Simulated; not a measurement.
(100) slab cut from the bulk of HfS, P-6m2 (No. 187); the slab's formula is HfS:

```yaml
crystal:
  lattice:
    - [3.39856, 0.00000, 0.00000]
    - [0.00000, 3.45118, 0.00000]
    - [0.00000, 0.00000, 25.79187]
  atoms:
    - { symbol: Hf, position: [0.50000, 0.00000, 0.29079] }
    - { symbol: S, position: [0.50000, 0.50000, 0.36687] }
    - { symbol: Hf, position: [0.00000, 0.00000, 0.40490] }
    - { symbol: S, position: [0.00000, 0.50000, 0.48098] }
    - { symbol: Hf, position: [0.50000, 0.00000, 0.51902] }
    - { symbol: S, position: [0.50000, 0.50000, 0.59510] }
    - { symbol: Hf, position: [0.00000, 0.00000, 0.63313] }
    - { symbol: S, position: [0.00000, 0.50000, 0.70921] }
```

Method: DFT PBE, scalar-relativistic, plane waves, PAW. Settings: cutoff 420 eV, Γ-centred mesh 10×10×1 on the computed 8-atom cell, Gaussian smearing of 0.10 eV; no spin polarisation. The cell repeats along c with a dipole correction in the vacuum.

Q: What forces act on the atoms?

A:
```json
{"atom": "Hf1", "Fx (eV/Å)": "0.000", "Fy (eV/Å)": "0.000", "Fz (eV/Å)": "0.510"}
{"atom": "S2", "Fx (eV/Å)": "0.000", "Fy (eV/Å)": "0.000", "Fz (eV/Å)": "-0.521"}
{"atom": "Hf3", "Fx (eV/Å)": "0.000", "Fy (eV/Å)": "0.000", "Fz (eV/Å)": "-0.019"}
{"atom": "S4", "Fx (eV/Å)": "0.000", "Fy (eV/Å)": "0.000", "Fz (eV/Å)": "0.071"}
{"atom": "Hf5", "Fx (eV/Å)": "0.000", "Fy (eV/Å)": "0.000", "Fz (eV/Å)": "-0.299"}
{"atom": "S6", "Fx (eV/Å)": "0.000", "Fy (eV/Å)": "0.000", "Fz (eV/Å)": "-0.505"}
{"atom": "Hf7", "Fx (eV/Å)": "0.000", "Fy (eV/Å)": "0.000", "Fz (eV/Å)": "2.439"}
{"atom": "S8", "Fx (eV/Å)": "0.000", "Fy (eV/Å)": "0.000", "Fz (eV/Å)": "-1.675"}
```

Spin–orbit coupling is left out, which can shift energies with elements as heavy as these.

Cost: 1 run of about 1.1 core-minutes, on Intel Xeon 6975P-C (Granite Rapids) (shared hosts).